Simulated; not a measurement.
A run of the program is set up as follows.

Contents of input.yaml:

```yaml
crystal:
  lattice:
    - [2.30557528, -1.72961264, 0.07280659]
    - [2.31575566, 1.7435441, 0.04814864]
    - [-0.70809278, -0.03896755, 5.12906913]
  atoms:
    - { symbol: Cu, position: [0.01425322, 0.47964541, 0.06043223] }
    - { symbol: Cu, position: [0.47087971, 0.15406821, 0.47412017] }
    - { symbol: O, position: [0.56926815, 0.29603286, 0.26394272] }
    - { symbol: O, position: [0.44559892, 0.57025351, 0.70150487] }
hamiltonian:
  xc: pbe
  pseudopotentials: { kind: paw }
  hubbard: { sites: [{ species: Cu, l: d, u_eff: 3.0 }] }
kpoints:
  mp_grid: { grid: [10, 10, 5] }
  band_path:
    path:
      - [[0.0, 0.0, 0.5], [0.0, 0.0, 0.0], [-0.5, 0.0, 0.0]]
      - [[-0.5, 0.0, 0.5], [0.0, 0.0, 0.0], [0.0, -0.5, 0.0]]
      - [[0.0, -0.5, 0.5], [0.0, 0.0, 0.0], [-0.5, -0.5, 0.0]]
      - [[-0.5, -0.5, 0.5], [0.0, 0.0, 0.0]]
    npoints: 14
scf:
  occupations: { method: fermi_dirac, width: 0.05 }
  n_extra_bands: 10
output:
  forces: true
  stress: true
  eigenvalues: true
  fatbands: false
  write_density: true
  write_potential: true
  elf: true
  volumetric_format: npy
```

Potentials or basis: built-in PAW.

The run is started by

```sh
$ dft run input.yaml --threads 2 --pin off --max-ram 5632MiB --backend cpu --events-out ev --progress --plain --runs-dir out
```

**Question.** What does it give for the largest force?

**Answer.** 42.448 eV/Å.

**Question.** Predict the band gap on the k mesh.

**Answer.** None (metal or under the smearing width).

Forces on the atoms (eV/Å):
```
Cu    0.098   1.328  -3.457
Cu  -26.869  -7.155  32.073
O    23.231   2.253 -34.546
O     3.540   3.573   5.930
```

Caveat: the cell as given lies far from equilibrium; the run has no spin polarisation; U without spin polarisation on a metal has little footing; forces of over 1 eV/Å show positions far from the minimum, so gaps and moduli don't describe the material at rest.

The PBE+U band structure behind this (4 atoms in its input) needed 38 s on 2 threads of Intel Xeon Platinum 8259CL (Skylake/Cascade Lake), with a peak memory of 0.75 GiB. The host was shared with other jobs. The program was a development build.
